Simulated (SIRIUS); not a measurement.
A run of SIRIUS 7.10.0 is set up as follows.

File sirius.json:

```json
{
  "control": {
    "processing_unit": "cpu",
    "verbosity": 2,
    "num_bands_to_print": 23,
    "print_forces": true,
    "print_stress": true
  },
  "parameters": {
    "electronic_structure_method": "pseudopotential",
    "xc_functionals": ["XC_GGA_X_PBE_SOL", "XC_GGA_C_PBE_SOL"],
    "gk_cutoff": 9.3,
    "pw_cutoff": 18.6,
    "ngridk": [8, 8, 8],
    "shiftk": [0, 0, 0],
    "smearing": "fermi_dirac",
    "smearing_width": 0.0018374661,
    "num_bands": 23,
    "num_mag_dims": 0,
    "num_dft_iter": 100,
    "energy_tol": 1e-08,
    "density_tol": 1e-06
  },
  "iterative_solver": {
    "type": "davidson",
    "min_tolerance": 1e-09,
    "tolerance_scale": [0.1, 0.25]
  },
  "mixer": {
    "type": "anderson",
    "beta": 0.7,
    "max_history": 8
  },
  "settings": {
    "tol_ne": 1e-10,
    "pseudo_grid_cutoff": 6.5
  },
  "unit_cell": {
    "lattice_vectors": [
      [0.0, 0.707106781187, 0.707106781187],
      [0.707106781187, 0.0, 0.707106781187],
      [0.707106781187, 0.707106781187, 0.0]
    ],
    "lattice_vectors_scale": 7.5055258742,
    "atom_coordinate_units": "lattice",
    "atom_types": ["Se", "Ge"],
    "atom_files": {
      "Se": "Se.json",
      "Ge": "Ge.json"
    },
    "atoms": {
      "Se": [
        [0.5, 0.5, 0.5]
      ],
      "Ge": [
        [0.0, 0.0, 0.0]
      ]
    }
  }
}
```

Potentials or basis: PseudoDojo 0.4.1 PBEsol standard (scalar relativistic).

Run with:

```console
$ upf_to_json Se.upf
$ upf_to_json Ge.upf
$ OMP_NUM_THREADS=1 sirius.scf --input=sirius.json --output=out.json --task=0
```

**Question.** What does it give for the pressure?

**Answer.** -1.9 GPa.

**Question.** Predict the band gap on the k mesh.

**Answer.** 0.20 eV.

A k mesh can miss the band edges.

Run time: the PBEsol single point behind this (2 atoms in its input) took 45 s of wall time on one thread of Arm Neoverse V2. The host was shared with other jobs.
